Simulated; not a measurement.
Li3VS4 (P-43m) from a database of computed structures, relaxed with r2SCAN. Space group P-43m (No. 215), cubic; a = 5.933 Å in the conventional setting, 26.11 Å³ an atom. Li has 4 S at 2.46 Å; V has 4 S at 2.15 Å; S has 1 V at 2.15 Å and 3 Li at 2.46 Å.

3 runs of the program on this cell differ in the functional (and in the settings that go with it). Levels are in eV from each run's valence top; v1 is the last filled band, c1 the first empty one.

Run A, mean stress 0.0 GPa (compression positive):
```
point     v2     v1    c1    c2
    Γ  -0.61  -0.61  2.18  2.18
    X  -0.33  -0.33  2.35  2.37
    M  -0.51   0.00  2.43  2.71
    R  -0.10  -0.10  2.77  2.77
```

Run B, mean stress -0.6 GPa (compression positive):
```
point     v2     v1    c1    c2
    Γ  -0.67  -0.67  3.74  3.74
    X  -0.36  -0.36  3.90  3.97
    M  -0.55   0.00  4.02  4.33
    R  -0.10  -0.10  4.39  4.39
```

Run C, mean stress -0.6 GPa (compression positive):
```
point     v2     v1    c1    c2
    Γ  -0.66  -0.66  3.00  3.00
    X  -0.35  -0.35  3.16  3.22
    M  -0.54   0.00  3.28  3.58
    R  -0.10  -0.10  3.64  3.64
```

Q: Match the runs to r2SCAN, HSE06, PBE0.

A: A is r2SCAN, B is PBE0, C is HSE06. In order of the gap: r2SCAN 2.18, HSE06 3.00, PBE0 3.74 eV. The stress vanishes for r2SCAN, which relaxed the cell.

Calculated for a static, non-magnetic cell.

The stress of a hybrid is loosely converged in these runs.

The meshes of the hybrids are coarse, so their gaps aren't converged to the digits shown.

Wall-clock times with 8 atoms in the input: r2SCAN single point, 2.7 s; PBE band structure, 2.7 s; PBE relaxation, 3.4 s; r2SCAN relaxation, 7.5 s; HSE06 single point, 59 s; PBE0 single point, 61 s. They ran on 4 threads of Intel Xeon 6975P-C (Granite Rapids). Each time covers all that its run computed. The hosts were shared, so the times are rough. The program was a development build.
